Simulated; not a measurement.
Debugging an equation of state with a fit of Ge, space group Fd-3m (the Python package of the program (0.2.0)).

Notebook, run cell by cell (the value of a cell's last expression is shown):

```python
import dft as az
import numpy as np
from pymatgen.analysis.eos import EOS
```

```python
vectors0 = np.array([
    [0.0, 2.82891, 2.82891],
    [2.82891, 0.0, 2.82891],
    [2.82891, 2.82891, 0.0],
])
sites = [
    ('Ge', (0.0, 0.0, 0.0)),
    ('Ge', (0.25, 0.25, 0.25)),
]
```

```python
def build(cell):
    crystal = az.Crystal(lattice=az.Lattice.of(cell))
    for symbol, position in sites:
        crystal = crystal.atom(symbol, position)
    return crystal

# uniform scaling of the cell
volumes, energies, pressures = [], [], []
for scale in np.linspace(0.92, 1.08, 7):
    cell = vectors0 * scale ** (1 / 3)
    calculation = build(cell).calculation()
    calculation = calculation.functional('pbesol')
    calculation = calculation.occupations('fixed')
    calculation = calculation.scf(tolerance=1e-10)
    calculation = calculation.basis(500).kpoints(6, 6, 6)
    calculation = calculation.stress()
    r = calculation.run(threads=1).report
    volumes.append(abs(np.linalg.det(cell)) / len(sites))
    energies.append(r['free_energy_ev'] / len(sites))
    pressures.append(np.trace(r['stress_gpa']) / 3)
    print(f'V = {volumes[-1]:8.4f} A^3/atom  F = {energies[-1]:.5f} eV/atom  P = {pressures[-1]:8.3f} GPa')
```

    V =  20.8279 A^3/atom  F = -4253.43056 eV/atom  P =    7.713 GPa
    V =  21.4316 A^3/atom  F = -4253.45424 eV/atom  P =    4.925 GPa
    V =  22.0353 A^3/atom  F = -4253.46816 eV/atom  P =    2.528 GPa
    RunWarning: a fill by count may have filled part of one level: at k-index 0 the highest filled band, 8.451505 eV, and the lowest empty band, 8.451505 eV, stand 3.553e-15 eV apart, within the solve's uncertainty, 1.000e-5 eV. If they are one level, whatever splits it, however little, can move the result. A smearing (`scf.occupations.method` with a `width`) well over the split that the run's [...]
    V =  22.6390 A^3/atom  F = -4253.47379 eV/atom  P =    0.765 GPa
    V =  23.2427 A^3/atom  F = -4253.47323 eV/atom  P =   -1.018 GPa
    RunWarning: iter 1: σ=0 fill of 14 bands saw a band overlap (occupied 7.8259 eV > unoccupied 7.7850 eV) — on an unconverged iterate often a transient of an unconverged empty band; one that stands at the close is told there (band_overlap_at_count); if the run fails to converge, the spectrum is likely genuinely metallic at σ=0 — use a smearing of finite width or the tetrahedron method (which not [...]
    RunWarning: the bands overlap at the fill by count (14 filled at each k-point of a channel): the highest filled level, 7.782000 eV at k-index 0, stands 0.0379 eV over the lowest empty one, 7.744086 eV at k-index 3, so that a fill of the lowest levels lies lower and no gap is reported. A metal, or a carrier in a host's bands, wants a smearing of finite width or the tetrahedron method [...]
    V =  23.8464 A^3/atom  F = -4253.46643 eV/atom  P =   -2.550 GPa
    V =  24.4501 A^3/atom  F = -4253.45429 eV/atom  P =   -3.864 GPa

```python
for form in ['vinet', 'birch_murnaghan', 'murnaghan']:
    fit = EOS(eos_name=form).fit(volumes, energies)
    print(f'{form:18s} V0 {fit.v0:8.4f} A^3/atom  B0 {fit.b0_GPa:7.1f} GPa  B1 {fit.b1:5.2f}')
```

    vinet              V0  22.8483 A^3/atom  B0    65.6 GPa  B1  4.91
    birch_murnaghan    V0  22.8487 A^3/atom  B0    65.6 GPa  B1  4.88
    murnaghan          V0  22.8493 A^3/atom  B0    65.4 GPa  B1  4.83

The session ran to its end, but the result can't be trusted. Why?

The fault: fixed occupations, though the bands overlap at this level of theory. The correction:

```diff
--- before
+++ after
@@
     calculation = calculation.functional('pbesol')
-    calculation = calculation.occupations('fixed')
+    calculation = calculation.occupations('fermi_dirac', width=0.1)
     calculation = calculation.scf(tolerance=1e-10)
```

Run as a notebook:

(earlier cells as before)

```python
def build(cell):
    crystal = az.Crystal(lattice=az.Lattice.of(cell))
    for symbol, position in sites:
        crystal = crystal.atom(symbol, position)
    return crystal

# uniform scaling of the cell
volumes, energies, pressures = [], [], []
for scale in np.linspace(0.92, 1.08, 7):
    cell = vectors0 * scale ** (1 / 3)
    calculation = build(cell).calculation()
    calculation = calculation.functional('pbesol')
    calculation = calculation.occupations('fermi_dirac', width=0.1)
    calculation = calculation.scf(tolerance=1e-10)
    calculation = calculation.basis(500).kpoints(6, 6, 6)
    calculation = calculation.stress()
    r = calculation.run(threads=1).report
    volumes.append(abs(np.linalg.det(cell)) / len(sites))
    energies.append(r['free_energy_ev'] / len(sites))
    pressures.append(np.trace(r['stress_gpa']) / 3)
    print(f'V = {volumes[-1]:8.4f} A^3/atom  F = {energies[-1]:.5f} eV/atom  P = {pressures[-1]:8.3f} GPa')
```

    V =  20.8279 A^3/atom  F = -4253.43123 eV/atom  P =    7.739 GPa
    V =  21.4316 A^3/atom  F = -4253.45509 eV/atom  P =    4.997 GPa
    V =  22.0353 A^3/atom  F = -4253.46941 eV/atom  P =    2.671 GPa
    V =  22.6390 A^3/atom  F = -4253.47572 eV/atom  P =    0.736 GPa
    V =  23.2427 A^3/atom  F = -4253.47530 eV/atom  P =   -0.927 GPa
    V =  23.8464 A^3/atom  F = -4253.46897 eV/atom  P =   -2.400 GPa
    V =  24.4501 A^3/atom  F = -4253.45746 eV/atom  P =   -3.676 GPa

```python
for form in ['vinet', 'birch_murnaghan', 'murnaghan']:
    fit = EOS(eos_name=form).fit(volumes, energies)
    print(f'{form:18s} V0 {fit.v0:8.4f} A^3/atom  B0 {fit.b0_GPa:7.1f} GPa  B1 {fit.b1:5.2f}')
```

    vinet              V0  22.8893 A^3/atom  B0    64.7 GPa  B1  4.92
    birch_murnaghan    V0  22.8897 A^3/atom  B0    64.7 GPa  B1  4.88
    murnaghan          V0  22.8906 A^3/atom  B0    64.5 GPa  B1  4.81

Absolute energies stand on the zero of these potentials, so only differences at equal settings mean something. Pressure is positive in compression. By the engine's processor time: 5.8 s on 1 thread of Intel(R) Xeon(R) Processor @ 2.30GHz (shared host), peak memory 0.57 GiB.
